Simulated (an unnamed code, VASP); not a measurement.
Given: the input of a run of the unnamed code on AlCu.

The input input.yaml:

```yaml
crystal:
  lattice:
    - [2.9569971555, 0.0, 0.0]
    - [0.0, 2.9569971555, 0.0]
    - [0.0, 0.0, 2.9569971555]
  atoms:
    - { symbol: Cu, position: [0.5, 0.5, 0.5] }
    - { symbol: Al, position: [0.0, 0.0, 0.0] }
hamiltonian:
  xc: pbesol
  pseudopotentials: { kind: paw }
kpoints:
  mp_grid: { grid: [9, 9, 9] }
scf:
  occupations: { method: fermi_dirac, width: 0.05 }
output:
  forces: true
  stress: true
  eigenvalues: true
```

Potentials or basis: unnamed-code PAW.

Command:

```console
$ dft run input.yaml --threads 1 --pin off --max-ram 3584MiB --backend cpu --events-out ev --progress --plain --runs-dir out
```

Problem. Translate it to VASP 6.6.1. Potentials there: VASP PAW PBE potentials, release 64 (Cu, Al).

Solution. As run (the cutoff follows the program's own potentials):

File INCAR:

```
PREC = Accurate
ENCUT = 520
EDIFF = 1E-7
ISMEAR = -1
SIGMA = 0.05
LREAL = False
LASPH = True
NELM = 60
ALGO = Normal
ISIF = 2
LWAVE = False
LCHARG = False
GGA = PS
NBANDS = 14
```

KPOINTS

```
regular mesh
0
Gamma
  9 9 9
```

Contents of POSCAR:

```
AlCu
1.0
    2.9569971555      0.0000000000      0.0000000000
    0.0000000000      2.9569971555      0.0000000000
    0.0000000000      0.0000000000      2.9569971555
Cu Al
1 1
Direct
    0.5000000000      0.5000000000      0.5000000000
    0.0000000000      0.0000000000      0.0000000000
```

Potentials or basis: VASP PAW PBE potentials, release 64 (Cu, Al).

The run is started by

```bash
$ cat potpaw_PBE.64/Cu/POTCAR potpaw_PBE.64/Al/POTCAR > POTCAR
$ mpirun -np 1 vasp_std > vasp.out
```

Both were run:

|  | VASP | unnamed code | unnamed code less VASP |
| --- | --- | --- | --- |
| gap on the k mesh at the Fermi level (eV) | none | none | - |
| pressure (GPa) | 0.8 | 0.0 | -0.75 |

A gap of «none» marks a metal or a gap that the smearing closes. The two sets of potentials don't hold the same shells in valence.

Caveats: the PAW data sets were made with another functional, which shifts forces and pressure a little (VASP); the PAW data sets come from PBE, with cores solved anew for the run's functional, which leaves a small shift of forces and pressure (unnamed code).

How long it took:

- unnamed code: 0.8 s of wall time on 1 thread of an Intel Xeon at 2.3 GHz, started by `dft run input.yaml --threads 1 --pin off --max-ram 3584MiB --backend cpu --events-out ev --progress --plain --runs-dir out`.

Each run was timed once on a shared host, so it is rough. A time includes anything else that the run computed. The unnamed code was a development build. These times show the scale of the cost.
